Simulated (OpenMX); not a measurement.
Crystal: BiO.

```xyz
2
Lattice="1.9999 1.1546 3.1223 -1.9999 1.1546 3.1223 0.0000 -2.3093 3.1223" Properties=species:S:1:pos:R:3 pbc="T T T"
Bi    0.0000    0.0000    0.0681
O     0.0000    0.0000    2.5078
```

The cell comes from a database or a generator and needn't be the stable form of this composition.

Base run:

```yaml
Program: OpenMX 3.8.5
Functional: PBE
Dispersion: D4
Potentials_or_basis: OpenMX 2013 PBE set, Bi8.0-s3p2d2f1, O6.0-s2p2d1, grid cutoff 500 Ry
k_mesh: 7 × 7 × 7
Occupations: fermi-dirac, width 0.05 eV
Spin: no spin polarisation
```

Its results: band gap on the k mesh none (metal or under the smearing width); pressure 1.0 GPa; largest force 0.034 eV/Å.

Task: The run is repeated on the same cell with these changes: dispersion from D4 to D3. What comes out?

Result: Band gap on the k mesh none (metal or under the smearing width); pressure 2.2 GPa; largest force 0.031 eV/Å.

Caveats: spin-orbit coupling is left out, which moves the levels of the heavy elements; the basis of atomic orbitals isn't converged, which shifts pressures, moduli and gaps; an odd number of electrons without spin polarisation forces a metal; a magnetic or distorted state may lie lower; pairwise dispersion overbinds metals, which lowers pressure and volume.

Wall times with 2 atoms in the input: PBE+D3 single point, 79 s; PBE+D4 single point, 81 s. They ran on one thread of AMD EPYC 9R45 (Zen 5). Each time covers all that its run computed. The hosts were shared, so the times are rough.
